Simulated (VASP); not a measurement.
A run of VASP 6.6.1 is set up as follows.

INCAR

```
PREC = Accurate
ENCUT = 520
EDIFF = 1E-7
ISMEAR = 0
SIGMA = 0.02
LREAL = False
LASPH = True
NELM = 100
ALGO = Normal
ISIF = 2
LWAVE = False
LCHARG = False
GGA = PS
NBANDS = 16
```

Contents of KPOINTS:

```
Automatic mesh
0
Gamma
  9 9 9
```

Contents of POSCAR:

```
GaP
1.0
    4.0125456559      0.0000000000      0.0000000000
   -2.0062728280      3.4749664719      0.0000000000
    2.0062728280     -1.1583221573      3.0822823038
Ga P
1 1
Direct
    0.0025518761     -0.0025518761     -0.0076556282
    0.7474481239      0.2525518761      0.7576556282
```

Potentials or basis: VASP PAW PBE potentials, release 64 (Ga_d, P).

The run is started by

```sh
$ cat potpaw_PBE.64/Ga_d/POTCAR potpaw_PBE.64/P/POTCAR > POTCAR
$ mpirun -np 1 vasp_std > vasp.out
```

Question: Estimate the largest force.

Answer: 0.003 eV/Å.

Question: Predict the pressure.

Answer: -4.8 GPa.

Question: Estimate the band gap on the k mesh.

Answer: 0.67 eV, indirect (least direct gap 0.96 eV).

Forces in eV/Å, atoms in the order of the input:
```
Ga   0.000  0.000 -0.003
P    0.000  0.000  0.003
```

Caveat: the PAW data sets were made with another functional, which shifts forces and pressure a little; an odd mesh through Γ misses points on the zone boundary, where band edges often lie.

The PBEsol single point behind this (2 atoms in its input) needed 54 s of wall time on one MPI rank of AMD EPYC 7R13 (Zen 3). The host was shared with other jobs.
